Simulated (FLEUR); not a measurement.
# CuAu3 (Pm-3m) in FLEUR: notebook, part 2 of 2

FLEUR MaX-R8.1 (later development tree). Earlier steps stand in the parts before.

## 5. Equation of state, r2SCAN, 15.76 Å³/atom

Changes to inp.xml since step 4:

```diff
@@ -27,3 +27,3 @@
       <xi:include xmlns:xi="http://www.w3.org/2001/XInclude" href="sym.xml"> </xi:include>
-      <bulkLattice scale="0.9864848297">
+      <bulkLattice scale="1.0000000000">
          <bravaisMatrix>
```

Started as:

```console
> inpgen -f crystal.txt -profile fastHighL
> # inp.xml edited to the form shown
> fleur_MPI
```

Run time: 2 min. Hardware: 1 thread of Arm Neoverse V1, shared host; peak memory 0.1 GiB.

It converged, with:

```yaml
Free_energy: -1599856.2992 eV
Band_gap_on_the_k_mesh: none (metal or under the smearing width)
Valence_electrons_inside_the_program's_atomic_spheres: Au 17.15; Cu 18.12 (radii Au 2.39, Cu 2.39 bohr)
```

Caveat: the meta-GGA is that of a development version, with a GGA for the radial functions and cores and without core tails.

## 6. Equation of state, r2SCAN, 16.39 Å³/atom (volume scaled by 1.04)

Changes to inp.xml since step 5:

```diff
@@ -27,3 +27,3 @@
       <xi:include xmlns:xi="http://www.w3.org/2001/XInclude" href="sym.xml"> </xi:include>
-      <bulkLattice scale="1.0000000000">
+      <bulkLattice scale="1.0131594038">
          <bravaisMatrix>
```

Potentials or basis: all-electron, FLAPW.

Started as:

```console
> inpgen -f crystal.txt -profile fastHighL
> # inp.xml edited to the form shown
> fleur_MPI
```

It took 2 min on 1 thread of Arm Neoverse V1, shared host; peak memory 0.1 GiB.

Results (log left out):

| Property | Result |
| --- | --- |
| Free energy | -1599856.3035 eV |
| Band gap on the k mesh | none (metal or under the smearing width) |
| Valence electrons inside the program's atomic spheres | Au 17.12; Cu 18.06 (radii Au 2.39, Cu 2.39 bohr) |

Caveat: the meta-GGA is that of a development version, with a GGA for the radial functions and cores and without core tails.

## 7. Equation of state, r2SCAN, 16.71 Å³/atom (volume scaled by 1.06)

Changes to inp.xml since step 6:

```diff
@@ -27,3 +27,3 @@
       <xi:include xmlns:xi="http://www.w3.org/2001/XInclude" href="sym.xml"> </xi:include>
-      <bulkLattice scale="1.0131594038">
+      <bulkLattice scale="1.0196128224">
          <bravaisMatrix>
```

Started as:

```console
> inpgen -f crystal.txt -profile fastHighL
> # inp.xml edited to the form shown
> fleur_MPI
```

Run time: 2.1 min. Hardware: 1 thread of Arm Neoverse V1, shared host; peak memory 0.1 GiB.

The run converged. Its results:

```
Free energy                                           : -1599856.2730 eV
Band gap on the k mesh                                : none (metal or under the smearing width)
Valence electrons inside the program's atomic spheres : Au 17.10; Cu 18.04 (radii Au 2.39, Cu 2.39 bohr)
```

Caveat: the meta-GGA is that of a development version, with a GGA for the radial functions and cores and without core tails.

## 8. Equation of state, r2SCAN

Potentials or basis: all-electron, FLAPW.

No new run: the results of the series are fitted here.

Results:

| Item | Value |
| --- | --- |
| Equilibrium volume | 16.10 Å³/atom |
| Bulk modulus | 155 GPa |

Energy against volume, from the lowest point:
```csv
volume (Å³/atom),energy (meV/atom)
14.816,57.49
15.131,30.11
15.761,1.08
16.392,0.00
16.707,7.63
```

Caveat: the meta-GGA is that of a development version, with a GGA for the radial functions and cores and without core tails.
